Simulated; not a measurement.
Input for the program (plane-wave DFT, PAW):

```yaml
crystal:
  lattice:
    - [2.0056614335, 1.1579691685, 6.5458783057]
    - [-2.0056614335, 1.1579691685, 6.5458783057]
    - [0.0, -2.3159383371, 6.5458783057]
  atoms:
    - { symbol: Al, position: [0.99975888, 0.99975888, 0.99975888] }
    - { symbol: Ga, position: [0.50012895, 0.50012895, 0.50012895] }
    - { symbol: As, position: [0.12484424, 0.12484424, 0.12484424] }
    - { symbol: As, position: [0.62526893, 0.62526893, 0.62526893] }
basis:
  ecutwfc: 420
kpoints:
  mp_grid: { grid: [12, 12, 12] }
hamiltonian:
  xc: pbesol
scf:
  occupations: { method: gaussian, width: 0.02 }
output:
  forces: true
  stress: true
  eigenvalues: true
relax:
  adjacent_minimum: "off"
  f_tol: 0.01
  max_steps: 40
```

Command:
```bash
dft run input.yaml --threads 1 --pin off --max-ram 2560MiB --backend cpu --events-out ev --progress --plain --runs-dir out
```

Computed with an electronic-structure code, DFT PBEsol, scalar-relativistic, plane waves, PAW.

From the run's log, abridged (final results; tables in files aren't shown):

```
SCF converged after 4 iterations
Free energy (F): -13895.290418 eV
Harris-Foulkes:  -13895.290418 eV  (|F-HF|=4.39e-8)
Internal energy: -13895.290418 eV  (E = F + TS)
E sigma→0 (E₀):  -13895.290418 eV
Fermi energy:    7.474998 eV
--- Per-component energies (eV) ---
  E_band       = -595.452333
  E_kinetic    = 345.714730
  E_local      = -6405.154375  (includes V_loc(G=0)·N_el)
  E_nonlocal   = -899.792203
  E_hartree    = 3281.772451
  E_xc         = -265.024285
  E_vxc        = -245.507293  (∫ρ·V_xc dr)
  E_paw        = -5991.164380  (= ΣΔE_a)
  E_vpaw       = 45.746824  (= ΣTr[D̂ρ^β])
  E_aug_tail   = -0.000127  (compensation charges beyond the density's cutoff)
  E_ewald      = -3964.457202
  E_core_change = 2.814974  (= ΣΔE_core)
  E_smearing   =  0.000000  (= −TS)
--- Forces (eV/Å), atoms counted from 1 ---
  atom   1  Al     0.00000000     0.00000000    -0.00283799
  atom   2  Ga     0.00000000     0.00000000     0.00450309
  atom   3  As     0.00000000     0.00000000    -0.00415404
  atom   4  As     0.00000000     0.00000000     0.00247414
--- Stress (GPa, compression-positive) ---
       -0.149383       0.000000       0.000000
        0.000000      -0.149383       0.000000
        0.000000       0.000000      -0.094070
  P = ⅓ Tr σ = -0.1309 GPa (-1.309 kbar)
--- Band table (eV; the first three rows and the last of 189) ---
  k-point 0: bands = ["-27.8054", "-27.8054", "-27.7819", "-27.7805", "-27.7805", "-27.6495", "-27.6372", "-27.6372", "-27.6195", "-27.6195", "-7.5445", "-7.4940", "-7.4940", "-7.4291", "-7.4291", "-5.2202", "-3.6153", "0.9701", "6.0716", "6.0716", "7.0530", "7.0715", "7.0715", "7.8782", "8.9156", "11.0412", "11.0412", "11.0435"]
  k-point 1: bands = ["-27.8054", "-27.8053", "-27.7819", "-27.7806", "-27.7805", "-27.6495", "-27.6372", "-27.6372", "-27.6195", "-27.6194", "-7.5446", "-7.4961", "-7.4922", "-7.4301", "-7.4290", "-5.1511", "-3.5724", "1.0222", "5.4898", "5.9825", "6.1900", "6.8988", "6.9425", "8.6586", "9.4318", "10.8936", "11.2908", "11.2918"]
  k-point 2: bands = ["-27.8054", "-27.8050", "-27.7818", "-27.7807", "-27.7805", "-27.6493", "-27.6373", "-27.6372", "-27.6195", "-27.6192", "-7.5466", "-7.5002", "-7.4873", "-7.4327", "-7.4285", "-4.9485", "-3.4531", "1.1573", "4.4804", "4.9955", "5.7657", "6.5010", "6.5955", "9.4061", "10.0296", "10.6627", "11.6192", "11.8937"]
  k-point 188: bands = ["-27.8054", "-27.8054", "-27.7819", "-27.7806", "-27.7806", "-27.6495", "-27.6372", "-27.6372", "-27.6195", "-27.6195", "-7.5459", "-7.4940", "-7.4940", "-7.4291", "-7.4291", "-4.7409", "-4.4095", "2.9918", "3.6217", "6.3509", "6.3509", "6.6232", "6.6232", "8.6312", "9.3682", "11.6963", "11.6963", "11.8485"]
--- Relaxed structure (2 steps of the walk, 2 accepted, 0 SCFs on fresh bases) ---
  F+E_penalty+E_count = -13895.29041786 eV   max|allowed force component| = 4.507e-3 eV/Å
  atoms:
    - { symbol: Al, position: [0.99975803, 0.99975803, 0.99975803] }
    - { symbol: Ga, position: [0.50011889, 0.50011889, 0.50011889] }
    - { symbol: As, position: [0.12501530, 0.12501530, 0.12501530] }
    - { symbol: As, position: [0.62510877, 0.62510877, 0.62510877] }
```

The relaxation met its thresholds.

Time: 50 s on 1 thread of Intel(R) Xeon(R) Platinum 8488C (Sapphire Rapids), with other jobs on the host, peak memory 0.68 GiB.